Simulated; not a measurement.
MnGaGe:

```
Ge Ga Mn
1.0
     3.94596    0.00000    0.00000
     0.00000    3.94596    0.00000
     0.00000    0.00000    5.91088
Ge Ga Mn
2 2 2
Direct
  0.50000 0.00000 0.71905
  0.00000 0.50000 0.28095
  0.50000 0.00000 0.29623
  0.00000 0.50000 0.70377
  0.50000 0.50000 0.00000
  0.00000 0.00000 0.00000
```

The cell is a database's computed one.

```yaml
Program: an electronic-structure code
Task: single point
Functional: PBEsol
Potentials_or_basis: built-in PAW
Cutoff: "420 eV (not typed: the program's choice for these potentials)"
k_mesh: 7 × 7 × 5
Occupations: fermi-dirac, width 0.05 eV
Spin: collinear spin, ferromagnetic start
Starting_moments: "[0.0, 0.0, 0.0, 0.0, 4.0, 4.0] μB"
```

On this cell: pressure -6.2 GPa; largest force 0.313 eV/Å; net moment 4.20 μB per cell; site moments Ge -0.06; Ga -0.03; Mn +2.16 μB; band gap on the k mesh none (metal or under the smearing width).

The same run follows on a disturbed copy (atoms moved at random, drawn with an rms of 0.05 Å):

```
Ge Ga Mn
1.0
     3.94596    0.00000    0.00000
     0.00000    3.94596    0.00000
     0.00000    0.00000    5.91088
Ge Ga Mn
2 2 2
Direct
  0.49775 0.99860 0.72309
  0.98889 0.49923 0.28347
  0.49630 0.00024 0.29021
  0.00690 0.48490 0.70393
  0.49677 0.50397 0.99706
  0.99720 0.99759 0.99547
```

Q: What does the disturbed cell give?

A: The energy (extrapolated to zero smearing) moves by +3.4 meV/atom; pressure -6.0 GPa; largest force 0.580 eV/Å; net moment 4.12 μB per cell; site moments Ge -0.06, -0.05; Ga -0.03; Mn +2.11 μB; band gap on the k mesh none (metal or under the smearing width).

Forces in eV/Å, atoms in the order of the input:
```
Ge   0.099 -0.091 -0.199
Ge   0.147 -0.003 -0.562
Ga  -0.075  0.018  0.071
Ga  -0.158  0.214  0.217
Mn   0.005 -0.105  0.188
Mn  -0.018 -0.032  0.284
```

Stress tensor (GPa, compression positive):
```
-5.69 -0.03  0.20
-0.03 -5.70 -0.22
 0.20 -0.22 -6.75
```

Caveats: the PAW data sets come from PBE, with cores solved anew for the run's functional, which leaves a small shift of forces and pressure.

Cost: of two timed runs behind this (PBEsol single point; inputs of 6 atoms), the shorter took 21 s of wall time and the longer 2.4 min, on one thread of Intel Xeon at 2.3 GHz. Launch command: `dft run input.yaml --threads 1 --pin off --max-ram 3584MiB --backend cpu --events-out ev --progress --plain --runs-dir out`. The hosts were shared with other jobs. The program was a development build.
